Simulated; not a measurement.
**P2Pd: a single-point run**

Aim: a sound single-point run of P2Pd. The structure is shown as the input types it.

Program: an electronic-structure code. Level of theory: density functional or hybrid calculation with the settings of its input, plane waves (as first typed). These are calculated values, not measurements.

2 further runs of the same task are left out: 1 for a known fault of the program, 1 that didn't finish.

## Step 1: The system as given

Symmetry: C2/c, No. 15, monoclinic system. The conventional cell has a = 6.892 Å, b = 5.864 Å, c = 5.886 Å, α = 90.00°, β = 121.69°, γ = 90.00°. Around P (site symmetry 1) lie 2 P at 2.21 to 2.23 Å and 2 Pd at 2.35 Å. Pd (site symmetry -1) has 4 P at 2.35 Å as nearest neighbours.

Coordinates:

```cif
data_structure
_symmetry_space_group_name_H-M 'P 1'
_symmetry_Int_Tables_number 1
_cell_length_a 4.5246
_cell_length_b 4.5246
_cell_length_c 5.8865
_cell_angle_alpha 113.581
_cell_angle_beta 113.581
_cell_angle_gamma 80.790
_cell_volume 101.22
loop_
_atom_site_label
_atom_site_type_symbol
_atom_site_fract_x
_atom_site_fract_y
_atom_site_fract_z
_atom_site_occupancy
P1 P 0.06218 0.31038 0.33402 1
P2 P 0.68962 0.93782 0.16598 1
P3 P 0.31038 0.06218 0.83402 1
P4 P 0.93782 0.68962 0.66598 1
Pd1 Pd 0.50000 0.00000 0.50000 1
Pd2 Pd 0.00000 0.50000 0.00000 1
```

## Step 2: Input and run

input.yaml

```yaml
crystal:
  lattice:
    - [3.4459286672, -2.9321864061, -0.0001193536]
    - [3.4459286672, 2.9321864061, -0.0001193536]
    - [-3.0917691649, 0.0, 5.009135045]
  atoms:
    - { symbol: P, position: [0.0621791673, 0.3103754299, 0.3340171653] }
    - { symbol: P, position: [0.6896245701, 0.9378208327, 0.1659828347] }
    - { symbol: P, position: [0.3103754299, 0.0621791673, 0.8340171653] }
    - { symbol: P, position: [0.9378208327, 0.6896245701, 0.6659828347] }
    - { symbol: Pd, position: [0.5, 0.0, 0.5] }
    - { symbol: Pd, position: [0.0, 0.5, 0.0] }
kpoints:
  mp_grid: { grid: [1, 1, 1] }
hamiltonian:
  xc: pbesol
scf:
  occupations: { method: fixed }
  n_extra_bands: 5
output:
  forces: true
  stress: true
  eigenvalues: true
```

The run is started by

```
$ dft run input.yaml --threads 4 --pin off --max-ram 4608MiB --backend cpu --events-out ev --progress --plain --runs-dir out
```

**Question.** How will this run end, and is anything wrong with its input?

The run converged and reported no error. That alone doesn't make the input a sound one.

The suspect setting: kpoints.mp_grid.grid is [1, 1, 1]. One k-point can't sample the Brillouin zone of so small a cell.

To check: set kpoints.mp_grid.grid to [4, 4, 4].

Of two timed runs behind this (inputs of 6 atoms), the shorter took 0.44 s of wall time and the longer 1.7 s, on 4 threads of Arm Neoverse V1. Among them: PBEsol single point, 1.7 s. The hosts were shared, and the program was a development build.
